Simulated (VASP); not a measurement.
A run of VASP 6.6.1 is set up as follows.

The input INCAR:

```
PREC = Accurate
ENCUT = 520
EDIFF = 1E-6
ISMEAR = 0
SIGMA = 0.02
LREAL = F
LASPH = T
NELM = 100
ALGO = Fast
ISIF = 2
LWAVE = F
LCHARG = T
GGA = PS
LELF = T
LVHAR = T
NBANDS = 15
```

KPOINTS

```
Automatic mesh
0
Gamma
  6 6 6
```

The input POSCAR:

```
RbCl
1.0
    3.8848681765      0.0000000000      0.0000000000
    0.0000000000      3.8848681765      0.0000000000
    0.0000000000      0.0000000000      3.8848681765
Rb Cl
1 1
Direct
    0.0000000000      0.0000000000      0.0000000000
    0.5000000000      0.5000000000      0.5000000000
```

Potentials or basis: VASP PAW PBE potentials, release 64 (Rb_sv, Cl).

The run is started by

```bash
$ cat potpaw_PBE.64/Rb_sv/POTCAR potpaw_PBE.64/Cl/POTCAR > POTCAR
$ mpirun -np 1 vasp_std > vasp.out
```

Problem. What does it give for the band gap on the k mesh?

Solution. 4.94 eV, indirect (least direct gap 5.03 eV).

Problem. Predict the pressure.

Solution. 0.1 GPa.

Caveat: the PAW data sets were made with another functional, which shifts forces and pressure a little. PBEsol gaps usually lie below the measured ones, often by a third to a half.

The PBEsol single point behind this (2 atoms in its input) took 12 s (wall time) on one MPI rank of Intel Xeon Platinum 8488C (Sapphire Rapids). The host was shared with other jobs.
